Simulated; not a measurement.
# HgS (F-43m): a series of runs

Runs on HgS. Level: PBE. Tasks: single point.

Everything below comes from runs of the program. Logs are shortened: lines on timing, memory, paths and dates and some standing lists are left out, and cuts for length are marked.

### Step 1. The structure

Symmetry: F-43m, No. 216, cubic system. Conventional cell: a = 5.852 Å, b = 5.852 Å, c = 5.852 Å, α = 90.00°, β = 90.00°, γ = 90.00°. Around Hg (site symmetry -43m) lie 4 S at 2.53 Å. Around S (site symmetry -43m) lie 4 Hg at 2.53 Å.

Measurements of this composition are mostly on another form, of space group No. 152.

### Step 2. Single point, PBE

Input file input.yaml:

```yaml
crystal:
  lattice:
    - [0.0, 2.92585, 2.92585]
    - [2.92585, 0.0, 2.92585]
    - [2.92585, 2.92585, 0.0]
  atoms:
    - { symbol: Hg, position: [0.0, 0.0, 0.0] }
    - { symbol: S, position: [0.75, 0.75, 0.75] }
kpoints:
  mp_grid: { grid: [6, 6, 6] }
scf:
  occupations: { method: fermi_dirac, width: 0.06 }
hamiltonian:
  xc: pbe
  pseudopotentials: { kind: all_electron, lapw: { basis_error: 0.002 } }
output:
  forces: true
  stress: true
  eigenvalues: true
```

Potentials or basis: all-electron LAPW, scalar-relativistic.

On the command line:

```bash
$ dft run input.yaml --threads 1 --pin off --max-ram 3072MiB --backend cpu --events-out ev --progress --plain --runs-dir out
```

Log:

```text
Warning: RAYON_NUM_THREADS=1 ignored (pool sized by the plan → 1); use --threads N
LAPW: plane waves up to 7.756 Å⁻¹, error target 2.0e-3 eV per atom; small_component_spin mean_spin; S in spheres of 1.087 Å, 14 of its electrons in bands, Dirac shells []; Hg in spheres of 1.447 Å, 34 of its electrons in bands, Dirac shells [] (how accurate: hamiltonian.pseudopotentials.lapw.basis_error, Limitations)
Engine: dft, aarch64-unknown-linux-gnu
Pseudopotentials: kind: all_electron
Pseudopotential: Hg, LAPW, valence charge 34, lapw/all_electron/scalar/gaussian/Hg, Koelling and Harmon's equation, gaussian nucleus
Pseudopotential: S, LAPW, valence charge 14, lapw/all_electron/scalar/gaussian/S, Koelling and Harmon's equation, gaussian nucleus
Functional definition: PBE
  parameter kappa = 0.804
  parameter beta = 0.06672455060314922
  exchange = pbe_x(kappa = kappa, mu = beta*pi^2/3)
  correlation = pbe_c(beta = beta)
Crystal: 2 atoms, lattice volume = 50.094 Å³
Basis set: ecut = 229.21622449173836 eV, 411 PW (Γ), exchange–correlation at level 2
Bands: 29, of which v1, the nominal top of the filled ones, is band 24 counted from 1 (23 counted from 0)
Symmetry: 24 space group operations
Space group: F-43m (ITA 216), of the structure as read, at distance tolerance 3.7e-5 Å
k-points: 16 of 216 (time reversal used)
Non-local potential: Hg, projectors of the file, none
Non-local potential: S, projectors of the file, none
Initial density: superposition of atomic densities (chi_scale 0.1, normalization cell, long waves kept (reshape's long-wave potential 0.00 eV rms))
Initial wavefunctions: plane waves of lowest kinetic energy (no species holds an atomic orbital)
Functional: x = pbe(κ = 0.804, μ = 0.2195149727645171), c = pbe(β = 0.06672455060314922)
iter 1 solved again at ethr=2.32e-3 eV; its pass at ethr=1.00e-1 eV (dr2=1.11e0 eV) is discarded
SCF iter   1: F=—  HF=-544693.224992 eV  |F-HF|=—  |Δ(HF+E_count)|=         —  Δρ=3.37e-2  dr2=1.11e0  ethr=2.32e-3  ⟨swp⟩=2.0  Hψ=3039  notcnv=0
preconditioner: auto → none  [insulator: Δε(μ)=1.208 eV  Ē_g=11.945 eV  σ=0.060 eV  W_gap=0.74  n_scr=14 (ndim 8)  ℏωp=22.3 eV  f_vac=0.249  D(μ)=0.12/eV (n_scr^D=0)  ε∞_Penn≈4.5]
iter 2 solved again at ethr=1.53e-4 eV; its pass at ethr=2.32e-3 eV (dr2=7.32e-2 eV) is discarded
SCF iter   2: F=—  HF=-544692.843930 eV  |F-HF|=—  |Δ(HF+E_count)|=   3.81e-1  Δρ=1.14e-2  dr2=7.32e-2  ethr=1.53e-4  ⟨swp⟩=2.0  Hψ=2428  notcnv=0
SCF iter   3: F=—  HF=-544692.772501 eV  |F-HF|=—  |Δ(HF+E_count)|=   7.14e-2  Δρ=4.95e-3  dr2=9.00e-3  ethr=1.52e-4  ⟨swp⟩=3.0  Hψ=1413  notcnv=0
SCF iter   4: F=—  HF=-544692.772041 eV  |F-HF|=—  |Δ(HF+E_count)|=         —  Δρ=1.11e-3  dr2=4.76e-4  ethr=1.87e-5  ⟨swp⟩=2.0  Hψ=1298  notcnv=0
the basis was enlarged: its passes take 857.3 KiB over the memory plan, 1 of 1 planned eigensolver slots
SCF iter   5: F=—  HF=-544692.771724 eV  |F-HF|=—  |Δ(HF+E_count)|=   3.16e-4  Δρ=1.73e-4  dr2=9.26e-6  ethr=9.92e-7  ⟨swp⟩=2.0  Hψ=1297  notcnv=0
SCF iter   6: F=—  HF=-544692.771735 eV  |F-HF|=—  |Δ(HF+E_count)|=   1.04e-5  Δρ=2.64e-5  dr2=3.22e-7  ethr=1.93e-8  ⟨swp⟩=3.0  Hψ=1369  notcnv=0
SCF iter   7: F=-544692.771735 eV  HF=-544692.771735 eV  |F-HF|=5.27e-8  |Δ(HF+E_count)|=   4.57e-7  Δρ=7.38e-6  dr2=1.98e-8  ethr=6.71e-10  ⟨swp⟩=3.0  Hψ=1428  notcnv=0
SCF 1 converged in 7 iterations: F = -544692.771735 eV  dr2 = 1.98e-8
SCF converged after 7 iterations
Free energy (F): -544692.771735 eV
Harris-Foulkes:  -544692.771735 eV  (|F-HF|=5.27e-8)
Internal energy: -544692.770370 eV  (E = F + TS)
E sigma→0 (E₀):  -544692.771052 eV
Entropy (-TS):   -0.001366 eV (-0.683 meV/atom)
Fermi energy:    10.198011 eV
--- Per-component energies (eV) ---
  E_band       = -2825.022540
  E_kinetic    = 621642.174627
  E_xc         = -10833.972797
  E_electrostatic = -1155500.972199  (all electrons and nuclei)
  E_smearing   = -0.001366  (= −TS)
  E_closure    = 0.000000  (closes the sum)
  E_atoms      = -544688.254852  (free atoms, spherical and without spin; not in F)
  Σ components = -544692.771735   (vs F -544692.771735, Δ=0.00e0)
  Basis errors (estimates in eV, not in F): energy 9.2e-4 per atom: plane waves 8.2e-4 (4.9e-4 summed), levels above the bands 6.4e-78, relativity 6.3e-8, radial functions 9.1e-5, core shells 2.3e-6; eigenvalues (radial functions only) 9.7e-6; not estimated: angular momenta, meshes, grids; target (lapw.basis_error) 2.0e-3; muffin-tin radii S 1.087 Å, Hg 1.447 Å
--- Forces (eV/Å), atoms counted from 1 ---
  atom   1  Hg     0.00000000    -0.00000000    -0.00000000
  atom   2  S     -0.00000000     0.00000000    -0.00000000
  max |Σ_I F_I| component: 4.63e-17 eV/Å
--- Stress (GPa, compression-positive) ---
        4.307643       0.000000      -0.000000
        0.000000       4.307643       0.000000
       -0.000000       0.000000       4.307643
  P = ⅓ Tr σ = 4.3076 GPa (43.076 kbar)
--- Band table (eV; the first three rows and the last of 16) ---
  k-point 0: bands = ["-195.2866", "-140.0667", "-140.0667", "-140.0667", "-104.0797", "-82.0046", "-82.0046", "-82.0046", "-82.0030", "-82.0030", "-82.0030", "-82.0011", "-52.5500", "-52.5500", "-52.5500", "-3.1352", "3.0441", "3.0441", "3.0441", "3.9572", "3.9572", "9.7037", "10.1472", "10.1472", "10.1472", "16.1479", "16.1479", "16.1479", "20.1183"]
  k-point 1: bands = ["-195.2866", "-140.0667", "-140.0667", "-140.0667", "-104.0797", "-82.0046", "-82.0046", "-82.0046", "-82.0030", "-82.0030", "-82.0030", "-82.0011", "-52.5502", "-52.5500", "-52.5500", "-3.0044", "3.1006", "3.1066", "3.1066", "3.9548", "3.9548", "8.1881", "9.8908", "9.8908", "11.2011", "15.6512", "16.4832", "16.4832", "20.8132"]
  k-point 2: bands = ["-195.2866", "-140.0667", "-140.0667", "-140.0667", "-104.0797", "-82.0046", "-82.0046", "-82.0046", "-82.0030", "-82.0030", "-82.0030", "-82.0011", "-52.5506", "-52.5501", "-52.5501", "-2.7321", "3.2120", "3.2120", "3.4688", "3.9869", "3.9869", "6.2111", "9.4057", "9.4057", "11.7140", "16.2074", "16.8616", "16.8616", "20.4687"]
  k-point 15: bands = ["-195.2866", "-140.0667", "-140.0667", "-140.0667", "-104.0797", "-82.0046", "-82.0046", "-82.0046", "-82.0030", "-82.0030", "-82.0030", "-82.0011", "-52.5507", "-52.5504", "-52.5503", "-2.4104", "3.3293", "3.5631", "3.7375", "4.0090", "4.6509", "5.0665", "7.4452", "7.8195", "13.8159", "14.7162", "17.8609", "18.1837", "20.6710"]
```

Wall time 8.7 s (1 thread of Arm Neoverse V1, shared host); peak memory 0.25 GiB.

What came out:

* Free energy: -544692.7717 eV
* Pressure: 4.3 GPa
* Band gap on the k mesh: none (metal or under the smearing width)

Caveat: the k mesh is thin for a metal, which can move the energy by tens of meV per atom.

### Step 3. Single point, PBE

Input file input.yaml:

```yaml
crystal:
  lattice:
    - [0.0, 2.92585, 2.92585]
    - [2.92585, 0.0, 2.92585]
    - [2.92585, 2.92585, 0.0]
  atoms:
    - { symbol: Hg, position: [0.0, 0.0, 0.0] }
    - { symbol: S, position: [0.75, 0.75, 0.75] }
kpoints:
  mp_grid: { grid: [8, 8, 8] }
scf:
  occupations: { method: gaussian, width: 0.027 }
hamiltonian:
  xc: pbe
  pseudopotentials: { kind: all_electron, lapw: { basis_error: 0.001 } }
output:
  forces: true
  stress: true
  eigenvalues: true
```

Potentials or basis: all-electron LAPW, scalar-relativistic.

On the command line:

```bash
$ dft run input.yaml --threads 1 --pin off --max-ram 3072MiB --backend cpu --events-out ev --progress --plain --runs-dir out
```

Log:

```text
Warning: RAYON_NUM_THREADS=1 ignored (pool sized by the plan → 1); use --threads N
LAPW: plane waves up to 8.080 Å⁻¹, error target 1.0e-3 eV per atom; small_component_spin mean_spin; S in spheres of 1.092 Å, 14 of its electrons in bands, Dirac shells []; Hg in spheres of 1.442 Å, 44 of its electrons in bands, Dirac shells [] (how accurate: hamiltonian.pseudopotentials.lapw.basis_error, Limitations)
[... 2 set-up lines as earlier in the session ...]
Pseudopotential: Hg, LAPW, valence charge 44, lapw/all_electron/scalar/gaussian/Hg, Koelling and Harmon's equation, gaussian nucleus
[... 6 set-up lines as earlier in the session ...]
Crystal: 2 atoms, lattice volume = 50.094 Å³
[... 33 lines left out ...]
  E_electrostatic = -1155500.952258  (all electrons and nuclei)
  E_smearing   = -0.000081  (= −TS)
  E_closure    = 0.000000  (closes the sum)
  E_atoms      = -544688.254852  (free atoms, spherical and without spin; not in F)
  Σ components = -544692.776456   (vs F -544692.776456, Δ=0.00e0)
  Basis errors (estimates in eV, not in F): energy 4.5e-4 per atom: plane waves 4.2e-4 (2.4e-4 summed), levels above the bands 0.0e0, relativity 4.7e-8, radial functions 3.8e-5, core shells 6.4e-9; eigenvalues (radial functions only) 1.2e-6; not estimated: angular momenta, meshes, grids; target (lapw.basis_error) 1.0e-3; muffin-tin radii S 1.092 Å, Hg 1.442 Å
--- Forces (eV/Å), atoms counted from 1 ---
  atom   1  Hg     0.00000000    -0.00000000    -0.00000000
  atom   2  S     -0.00000000     0.00000000     0.00000000
  max |Σ_I F_I| component: 3.70e-17 eV/Å
--- Stress (GPa, compression-positive) ---
        4.271547       0.000000      -0.000000
        0.000000       4.271547       0.000000
       -0.000000       0.000000       4.271547
  P = ⅓ Tr σ = 4.2715 GPa (42.715 kbar)
--- Band table (eV; the first three rows and the last of 29) ---
  k-point 0: bands = ["-334.3043", "-334.3043", "-334.3015", "-334.3015", "-334.3015", "-195.2914", "-140.0716", "-140.0716", "-140.0716", "-104.0792", "-82.0041", "-82.0041", "-82.0041", "-82.0025", "-82.0025", "-82.0025", "-82.0007", "-52.5495", "-52.5495", "-52.5495", "-3.1371", "3.0441", "3.0441", "3.0441", "3.9577", "3.9577", "9.7030", "10.1456", "10.1456", "10.1456", "16.1474", "16.1474", "16.1474", "20.1174", "21.5953"]
  k-point 1: bands = ["-334.3043", "-334.3043", "-334.3015", "-334.3015", "-334.3015", "-195.2914", "-140.0716", "-140.0716", "-140.0716", "-104.0792", "-82.0041", "-82.0041", "-82.0041", "-82.0025", "-82.0025", "-82.0025", "-82.0007", "-52.5496", "-52.5495", "-52.5495", "-3.0609", "3.0709", "3.0812", "3.0812", "3.9550", "3.9550", "8.6516", "9.9938", "9.9938", "10.9448", "15.7607", "16.3532", "16.3532", "21.0052", "21.0052"]
  k-point 2: bands = ["-334.3043", "-334.3043", "-334.3015", "-334.3015", "-334.3015", "-195.2914", "-140.0716", "-140.0716", "-140.0716", "-104.0792", "-82.0041", "-82.0041", "-82.0041", "-82.0025", "-82.0025", "-82.0025", "-82.0007", "-52.5499", "-52.5495", "-52.5495", "-2.8719", "3.1634", "3.1634", "3.2222", "3.9640", "3.9640", "7.2027", "9.6436", "9.6436", "11.5582", "15.7332", "16.7273", "16.7273", "20.6976", "20.6976"]
  k-point 28: bands = ["-334.3043", "-334.3043", "-334.3015", "-334.3015", "-334.3015", "-195.2914", "-140.0716", "-140.0716", "-140.0716", "-104.0792", "-82.0041", "-82.0041", "-82.0041", "-82.0025", "-82.0025", "-82.0025", "-82.0007", "-52.5501", "-52.5500", "-52.5498", "-2.4128", "3.3845", "3.5343", "3.8301", "3.8968", "4.7364", "4.9935", "7.3220", "7.8206", "13.9739", "15.4473", "16.9003", "18.0188", "20.7654", "22.7286"]
```

Wall time 20 s (1 thread of Arm Neoverse V1, shared host); peak memory 0.29 GiB.

What came out:

- Free energy: -544692.7765 eV
- Pressure: 4.3 GPa
- Band gap on the k mesh: none (metal or under the smearing width)

### Step 4. Single point, PBE

input.yaml: that of step 3 with these lines changed.

```diff
@@ -11,3 +11,3 @@
 scf:
-  occupations: { method: gaussian, width: 0.027 }
+  occupations: { method: gaussian, width: 0.02 }
 hamiltonian:
```

On the command line:

```bash
$ dft run input.yaml --threads 1 --pin off --max-ram 3072MiB --backend cpu --events-out ev --progress --plain --runs-dir out
```

Wall time 20 s (1 thread of Arm Neoverse V1, shared host); peak memory 0.29 GiB.

Results (log left out):

* Free energy: -544692.7764 eV
* Pressure: 4.3 GPa
* Band gap on the k mesh: none (metal or under the smearing width)

Levels at points of the mesh, in eV from the Fermi level:
```tsv
k point	band 26	band 27	band 28	band 29	band 30	band 31	band 32	band 33
(0.00, 0.00, 0.00)	-6.19	-0.45	-0.01	-0.01	-0.01	6.00	6.00	6.00
(0.00, 0.00, -0.50)	-5.79	-5.52	-0.98	-0.98	1.60	6.74	6.74	6.92
(0.00, -0.50, -0.50)	-5.76	-4.86	-2.34	-2.34	3.23	3.43	8.50	10.24
```

Spin-orbit coupling is left out, which matters for the levels of Hg.

### Step 5. Overview

```csv
k mesh,cutoff (eV),smearing,basis error allowed,gap on the mesh (eV),pressure (GPa)
6 × 6 × 6,229,fermi-dirac 0.06 eV,0.002 eV/atom,none,4.3
8 × 8 × 8,249,gaussian 0.027 eV,0.001 eV/atom,none,4.3
8 × 8 × 8,249,gaussian 0.02 eV,0.001 eV/atom,none,4.3
```

Alike in all rows: task single point; level PBE; potentials or basis all-electron LAPW, scalar-relativistic; no spin polarisation; cell as given.

Every run on the cell as given and a fine mesh finds a metal.

Caveats: the k mesh is thin for a metal, which can move the energy by tens of meV per atom (some runs).

Compare energies only between runs with the same functional and basis.
